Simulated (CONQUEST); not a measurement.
# TaRu under changes of volume

One of the cells (15.794 Å³/atom); the others are scaled copies at fixed shape and fractional positions:

```
Ta Ru
1.0
     3.05300    0.00000    0.00000
     0.00000    3.05300    0.00000
     0.00000    0.00000    3.38900
Ta Ru
1 1
Direct
  0.50000 0.50000 0.50000
  0.00000 0.00000 0.00000
```

```yaml
Program: CONQUEST 1.3
Functional: PBE
Potentials_or_basis: PseudoDojo NC PBE, DZP, grid of 32 × 32 × 32 points
k_mesh: 7 × 7 × 7
Occupations: fermi-dirac, width 0.05 eV
Spin: no spin polarisation
```

| volume (Å³/atom) | energy over the lowest point (meV/atom) | pressure (GPa) |
| --- | --- | --- |
| 14.846 | 91.37 | 25.1 |
| 15.162 | 49.44 | 17.6 |
| 15.478 | 21.31 | 11.1 |
| 15.794 | ? | ? |
| 16.110 | 0.00 | 0.0 |
| 16.426 | 4.96 | -4.8 |
| 16.742 | 18.90 | -9.3 |

**Question.** What does the run at 15.794 Å³/atom give?

**Answer.** Energy over the lowest point 5.01 meV/atom; pressure 5.4 GPa.

Worked out: A Birch-Murnaghan fit of order 3 (a polynomial in V^(-2/3)) to the other rows has its minimum at 16.11 Å³/atom with B0 = V·E''(V) = 258 GPa and B' = 4.1 at fixed shape and positions, which overstates the stiffness. It gives 5.11 meV/atom at 15.794 Å³/atom, against the run's 5.01, and -dE/dV = 5.3 GPa, against 5.4.

Energies are extrapolated to zero smearing.

Caveats: the basis of atomic orbitals isn't converged, which shifts pressures, moduli and gaps.

Cost: 7 timed runs behind this (PBE equation of state) took 52 to 61 s of wall time each (median 58 s), on one thread of AMD EPYC 9R45 (Zen 5). Launch command: `Conquest`. The hosts were shared with other jobs, which can slow a run.
